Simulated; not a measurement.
## From the elastic tensor of BP at 18 GPa (stress–strain coefficients) to moduli and sound speeds

These are results of DFT PBEsol, scalar-relativistic, plane waves, PAW, not measurements. Cutoff 420 eV, 12×12×8 k-points (Γ-centred), fixed occupations. No spin polarisation.

It takes space group P6_3mc (No. 186, hexagonal). The conventional cell has a = 3.084 Å, b = 3.084 Å, c = 5.124 Å, α = 90.00°, β = 90.00°, γ = 120.00°. Around B (site symmetry 3m) lie 4 P at 1.90 to 1.91 Å. P (site symmetry 3m) is surrounded by 4 B at 1.90 to 1.91 Å.

Other phases may be more stable at this pressure. The bands were filled as in an insulator; under compression the gap may have closed between mesh points.

Relaxed-ion constants (GPa, on the Cartesian axes of the calculation):
```
510.0 115.3  70.2   0.0   0.0   0.0
115.3 510.0  70.2   0.0   0.0   0.0
 70.2  70.2 582.1   0.0   0.0   0.0
  0.0   0.0   0.0 142.2   0.0   0.0
  0.0   0.0   0.0   0.0 142.2   0.0
  0.0   0.0   0.0   0.0   0.0 197.3
```

Density 3.287 g/cm³; 4 atoms in 42.22 Å³.

The values that follow are for a polycrystal of randomly turned grains, by Hill's mean where one number stands.

With S = C⁻¹: B_V = (C11+C22+C33+2(C12+C13+C23))/9, G_V = (C11+C22+C33−C12−C13−C23+3(C44+C55+C66))/15, 1/B_R = S11+S22+S33+2(S12+S13+S23), 15/G_R = 4(S11+S22+S33−S12−S13−S23)+3(S44+S55+S66); Hill is their mean. Then v_l = √((B+4G/3)/ρ), v_t = √(G/ρ), v_m = [(2/v_t³+1/v_l³)/3]^(−1/3) and Θ = (ħ/k_B)·v_m·(6π²n/V)^(1/3) for n atoms in the volume V; E = 9BG/(3B+G), ν = (3B−2G)/(2(3B+G)) and A^U = 5G_V/G_R + B_V/B_R − 6.

| Quantity | Value |
| --- | --- |
| Bulk modulus, Voigt / Reuss / Hill | 234.8 / 234.7 / 234.8 GPa |
| Shear modulus, Voigt / Reuss / Hill | 186.1 / 177.4 / 181.8 GPa |
| Young's modulus | 433 GPa |
| Poisson ratio | 0.192 |
| Pugh ratio B/G | 1.29 |
| Universal anisotropy index | 0.24 |
| Longitudinal and transverse sound speeds | 12048 and 7437 m/s |
| Debye temperature from the mean sound speed | 1113 K |

This wurtzite form isn't the usual stable structure of the compound at low pressure.

Cost: 1 run of about 3.9 core-minutes, on Intel Xeon Platinum 8488C (Sapphire Rapids) (shared hosts).